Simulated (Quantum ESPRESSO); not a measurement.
# KNbO3 (Pm-3m) in Quantum ESPRESSO: further runs, part 2 of 3

Quantum ESPRESSO 7.5.

## Step 3: Wannier functions, LDA

The input, pw.in:

```
&CONTROL
  calculation = 'scf'
  prefix = 'pwscf'
  outdir = './tmp'
  pseudo_dir = './pseudo'
  tprnfor = .true.
  tstress = .true.
  disk_io = 'low'
/
&SYSTEM
  ibrav = 0
  nat = 5
  ntyp = 3
  ecutwfc = 84
  nbnd = 28
  occupations = 'smearing'
  smearing = 'fd'
  degauss = 0.00367493
/
&ELECTRONS
  conv_thr = 1d-09
  electron_maxstep = 120
  mixing_beta = 0.5
/
ATOMIC_SPECIES
Nb    92.9064 Nb.upf
K     39.0983 K.upf
O     15.9990 O.upf
CELL_PARAMETERS angstrom
   4.0291827800    0.0000000000    0.0000000000
   0.0000000000    4.0291827800    0.0000000000
   0.0000000000    0.0000000000    4.0291827800
ATOMIC_POSITIONS crystal
Nb     0.5000000000    0.5000000000    0.5000000000
K      0.0000000000    0.0000000000    0.0000000000
O      0.5000000000    0.5000000000    0.0000000000
O      0.5000000000    0.0000000000    0.5000000000
O      0.0000000000    0.5000000000    0.5000000000
K_POINTS automatic
5 5 5 0 0 0
```

The input, nscf.in:

```
&CONTROL
  calculation = 'nscf'
  prefix = 'pwscf'
  outdir = './tmp'
  pseudo_dir = './pseudo'
  disk_io = 'low'
/
&SYSTEM
  ibrav = 0
  nat = 5
  ntyp = 3
  ecutwfc = 84
  nbnd = 39
  occupations = 'smearing'
  smearing = 'fd'
  degauss = 0.00367493
  nosym = .true.
  noinv = .true.
/
&ELECTRONS
  conv_thr = 1d-09
  electron_maxstep = 120
  mixing_beta = 0.5
  diago_full_acc = .true.
/
ATOMIC_SPECIES
Nb    92.9064 Nb.upf
K     39.0983 K.upf
O     15.9990 O.upf
CELL_PARAMETERS angstrom
   4.0291827800    0.0000000000    0.0000000000
   0.0000000000    4.0291827800    0.0000000000
   0.0000000000    0.0000000000    4.0291827800
ATOMIC_POSITIONS crystal
Nb     0.5000000000    0.5000000000    0.5000000000
K      0.0000000000    0.0000000000    0.0000000000
O      0.5000000000    0.5000000000    0.0000000000
O      0.5000000000    0.0000000000    0.5000000000
O      0.0000000000    0.5000000000    0.5000000000
K_POINTS crystal
64
  0.00000000   0.00000000   0.00000000 1.56250000e-02
  0.00000000   0.00000000   0.25000000 1.56250000e-02
  0.00000000   0.00000000   0.50000000 1.56250000e-02
  0.00000000   0.00000000   0.75000000 1.56250000e-02
  0.00000000   0.25000000   0.00000000 1.56250000e-02
  0.00000000   0.25000000   0.25000000 1.56250000e-02
[... 56 lines left out ...]
  0.75000000   0.75000000   0.50000000 1.56250000e-02
  0.75000000   0.75000000   0.75000000 1.56250000e-02
```

The input, pw2wan.in:

```
&INPUTPP
  prefix = 'pwscf'
  outdir = './tmp'
  seedname = 'w'
  write_mmn = .true.
  write_amn = .true.
/
```

The input, bands.in:

```
&CONTROL
  calculation = 'bands'
  prefix = 'pwscf'
  outdir = './tmp'
  pseudo_dir = './pseudo'
  disk_io = 'low'
/
&SYSTEM
  ibrav = 0
  nat = 5
  ntyp = 3
  ecutwfc = 84
  nbnd = 39
  occupations = 'smearing'
  smearing = 'fd'
  degauss = 0.00367493
/
&ELECTRONS
  conv_thr = 1d-08
  electron_maxstep = 120
  mixing_beta = 0.5
  diago_full_acc = .true.
/
ATOMIC_SPECIES
Nb    92.9064 Nb.upf
K     39.0983 K.upf
O     15.9990 O.upf
CELL_PARAMETERS angstrom
   4.0291827800    0.0000000000    0.0000000000
   0.0000000000    4.0291827800    0.0000000000
   0.0000000000    0.0000000000    4.0291827800
ATOMIC_POSITIONS crystal
Nb     0.5000000000    0.5000000000    0.5000000000
K      0.0000000000    0.0000000000    0.0000000000
O      0.5000000000    0.5000000000    0.0000000000
O      0.5000000000    0.0000000000    0.5000000000
O      0.0000000000    0.5000000000    0.5000000000
K_POINTS crystal
93
  0.00000000   0.00000000   0.00000000 1
  0.00000000   0.04166700   0.00000000 1
  0.00000000   0.08333300   0.00000000 1
  0.00000000   0.12500000   0.00000000 1
  0.00000000   0.16666700   0.00000000 1
  0.00000000   0.20833300   0.00000000 1
[... 85 lines left out ...]
  0.50000000   0.50000000   0.45833300 1
  0.50000000   0.50000000   0.50000000 1
```

The input, w.win:

```
num_wann = 22
num_bands = 34
guiding_centres = true
dis_froz_max = 10.29
dis_num_iter = 600
dis_mix_ratio = 0.5
dis_conv_tol = 1.0d-9
num_iter = 400
conv_tol = 1.0d-9
conv_window = 4
num_print_cycles = 40
fermi_energy = 8.5154
bands_plot = true
write_hr = true
mp_grid = 4 4 4
exclude_bands = 1-5
begin projections
Nb: s;p;d
K: s
O: s;p
end projections
begin unit_cell_cart
ang
  4.0291827800   0.0000000000   0.0000000000
  0.0000000000   4.0291827800   0.0000000000
  0.0000000000   0.0000000000   4.0291827800
end unit_cell_cart
begin atoms_frac
Nb   0.5000000000   0.5000000000   0.5000000000
K    0.0000000000   0.0000000000   0.0000000000
O    0.5000000000   0.5000000000   0.0000000000
O    0.5000000000   0.0000000000   0.5000000000
O    0.0000000000   0.5000000000   0.5000000000
end atoms_frac
begin kpoint_path
G   0.0000000000   0.0000000000   0.0000000000  X   0.0000000000   0.5000000000   0.0000000000
X   0.0000000000   0.5000000000   0.0000000000  M   0.5000000000   0.5000000000   0.0000000000
M   0.5000000000   0.5000000000   0.0000000000  G   0.0000000000   0.0000000000   0.0000000000
G   0.0000000000   0.0000000000   0.0000000000  R   0.5000000000   0.5000000000   0.5000000000
R   0.5000000000   0.5000000000   0.5000000000  X   0.0000000000   0.5000000000   0.0000000000
M   0.5000000000   0.5000000000   0.0000000000  R   0.5000000000   0.5000000000   0.5000000000
end kpoint_path
bands_num_points = 12
begin kpoints
  0.00000000   0.00000000   0.00000000
  0.00000000   0.00000000   0.25000000
  0.00000000   0.00000000   0.50000000
  0.00000000   0.00000000   0.75000000
  0.00000000   0.25000000   0.00000000
  0.00000000   0.25000000   0.25000000
[... 56 lines left out ...]
  0.75000000   0.75000000   0.50000000
  0.75000000   0.75000000   0.75000000
end kpoints
```

Potentials or basis: PseudoDojo 0.4.1 SR LDA standard.

The run is started by

```console
$ OMP_NUM_THREADS=1 pw.x -in pw.in > pw.out
$ OMP_NUM_THREADS=1 pw.x -in nscf.in > nscf.out
$ wannier90.x -pp w
$ OMP_NUM_THREADS=1 pw2wannier90.x -in pw2wan.in > pw2wan.out
$ wannier90.x w
$ OMP_NUM_THREADS=1 pw.x -in bands.in > bands.out
```

pw.out:

```text
This program is part of the open-source Quantum ESPRESSO suite
     for quantum simulation of materials; please cite
[... 9 lines left out ...]
     --------------------
     sticks:   dense  smooth     PW     G-vecs:    dense   smooth      PW
     Sum        1565    1565    437                45961    45961    6931

     Using Slab Decomposition

     bravais-lattice index     =            0
     lattice parameter (alat)  =       7.6141  a.u.
     unit-cell volume          =     441.4154 (a.u.)^3
     number of atoms/cell      =            5
     number of atomic types    =            3
     number of electrons       =        40.00
     number of Kohn-Sham states=           28
     kinetic-energy cutoff     =      84.0000  Ry
     charge density cutoff     =     336.0000  Ry
     scf convergence threshold =      1.0E-09
     mixing beta               =       0.5000
[... 245 lines left out ...]
   -46.9365 -23.1687 -23.1683 -23.1683 -19.0281  -7.7011  -7.6230  -7.6230
    -3.0259  -3.0259  -2.9518   2.8672   2.8672   3.5813   4.0016   4.1384
     4.1384   7.6497   7.6497   7.7411  12.6861  12.7411  12.7411  16.8869
    16.9093  16.9094  18.0380  18.5953

     the Fermi energy is     8.5467 ev

!    total energy              =    -284.06395866 Ry
     estimated scf accuracy    <          2.5E-10 Ry
     smearing contrib. (-TS)   =      -0.00000000 Ry
     internal energy E=F+TS    =    -284.06395866 Ry

     The total energy is F=E-TS. E is the sum of the following terms:
     one-electron contribution =     -73.15678876 Ry
     hartree contribution      =      57.46433338 Ry
     xc contribution           =     -63.11108891 Ry
     ewald contribution        =    -205.26041437 Ry

     convergence has been achieved in  13 iterations

     Forces acting on atoms (cartesian axes, Ry/au):

     atom    1 type  1   force =     0.00000000    0.00000000    0.00000000
     atom    2 type  2   force =     0.00000000    0.00000000    0.00000000
     atom    3 type  3   force =     0.00000000    0.00000000    0.00000000
     atom    4 type  3   force =     0.00000000    0.00000000    0.00000000
     atom    5 type  3   force =     0.00000000    0.00000000    0.00000000

     Total force =     0.000000     Total SCF correction =     0.000000

     Computing stress (Cartesian axis) and pressure

          total   stress  (Ry/bohr**3)                   (kbar)     P=     -104.87
  -0.00071290   0.00000000   0.00000000         -104.87        0.00        0.00
   0.00000000  -0.00071290   0.00000000            0.00     -104.87        0.00
   0.00000000   0.00000000  -0.00071290            0.00        0.00     -104.87

=------------------------------------------------------------------------------=
   JOB DONE.
=------------------------------------------------------------------------------=
```

w-pp.out:

```text
----------------------------------------------------+
 |                           b_k Directions (Ang^-1)                          |
 |                           -----------------------                          |
 |            No.           x           y           z                         |
 |            ---        --------------------------------                     |
 |             1         0.000000    0.000000    0.389855                     |
 |             2         0.000000    0.389855    0.000000                     |
 |             3         0.389855    0.000000    0.000000                     |
 +----------------------------------------------------------------------------+

 Time to get kmesh              0.016 (sec)
 *============================================================================*
 |                              MEMORY ESTIMATE                               |
 *============================================================================*
 |                        Disentanglement           11.62 Mb                  |
 |                            Wannierise:            8.70 Mb                  |
 |                          plot_wannier:            8.70 Mb                  |
 *----------------------------------------------------------------------------*

 Starting a new Wannier90 calculation ...

 Time to write kmesh            0.023 (sec)

 Exiting... w.nnkp written.
```

Wall time 8.8 min (1 thread of Arm Neoverse V2, shared host); peak memory 0.37 GiB.

Results:

- Free energy: -3864.8870 eV
- Pressure: -10.5 GPa
- Band gap on the k mesh: 1.55 eV, indirect (least direct gap 2.10 eV)
- Band gap along the path: 1.44 eV, indirect (least direct gap 2.10 eV)
- Total Wannier spread: 16.44 Å² over 22 functions
- RMS miss of the Wannier bands: 0.002 eV

Levels at the corners of the path, in eV from the valence-band top:
```
point  band 18  band 19  band 20  band 21  band 22  band 23
    Γ    -0.66    -0.66    -0.66     1.44     1.44     1.44
    X    -1.49    -0.86    -0.86     1.55     4.03     4.03
    M    -1.41    -1.41    -0.04     4.06     4.06     5.08
    Γ    -0.66    -0.66    -0.66     1.44     1.44     1.44
    R     0.00     0.00     0.00     5.19     5.19     5.19
    X    -1.49    -0.86    -0.86     1.55     4.03     4.03
    M    -1.41    -1.41    -0.04     4.06     4.06     5.08
    R     0.00     0.00     0.00     5.19     5.19     5.19
```

Wannier functions:
| function | nearest atom | distance (Å) | spread (Å²) | on-site energy from the reference level (eV) |
| --- | --- | --- | --- | --- |
| 1 | 2 K | 1.34 | 1.57 | 7.94 |
| 2 | 2 K | 0.03 | 0.69 | -10.80 |
| 3 | 2 K | 0.05 | 0.69 | -10.37 |
| 4 | 2 K | 0.40 | 0.98 | 0.03 |
| 5 | 1 Nb | 0.00 | 0.83 | 3.80 |
| 6 | 1 Nb | 0.02 | 1.07 | 1.72 |
| 7 | 1 Nb | 0.02 | 1.07 | 1.73 |
| 8 | 1 Nb | 0.00 | 0.83 | 3.80 |
| 9 | 1 Nb | 0.02 | 1.07 | 1.73 |
| 10 | 2 K | 0.38 | 0.92 | -1.07 |
| 11 | 3 O | 0.33 | 0.58 | -4.89 |
| 12 | 3 O | 0.35 | 0.54 | -5.88 |
| 13 | 3 O | 0.32 | 0.57 | -5.53 |
| 14 | 3 O | 0.32 | 0.56 | -5.53 |
| 15 | 4 O | 0.33 | 0.56 | -4.72 |
| 16 | 4 O | 0.32 | 0.56 | -5.53 |
| 17 | 4 O | 0.32 | 0.57 | -5.53 |
| 18 | 4 O | 0.35 | 0.53 | -5.91 |
| 19 | 5 O | 0.33 | 0.58 | -4.89 |
| 20 | 5 O | 0.32 | 0.57 | -5.54 |
| 21 | 5 O | 0.35 | 0.54 | -5.88 |
| 22 | 5 O | 0.32 | 0.56 | -5.53 |

Parts of the spread (Å²): invariant 14.66, diagonal 0.001, off-diagonal 1.79, total 16.44. Against the direct bands the interpolation misses by 2 meV (root mean square) and 28 meV at most, for states up to 1 eV over the reference level.

Caveat: the Wannier minimisation didn't converge; the mesh misses the band edges, which the band path finds closer together.

[end of part 2 of 3]
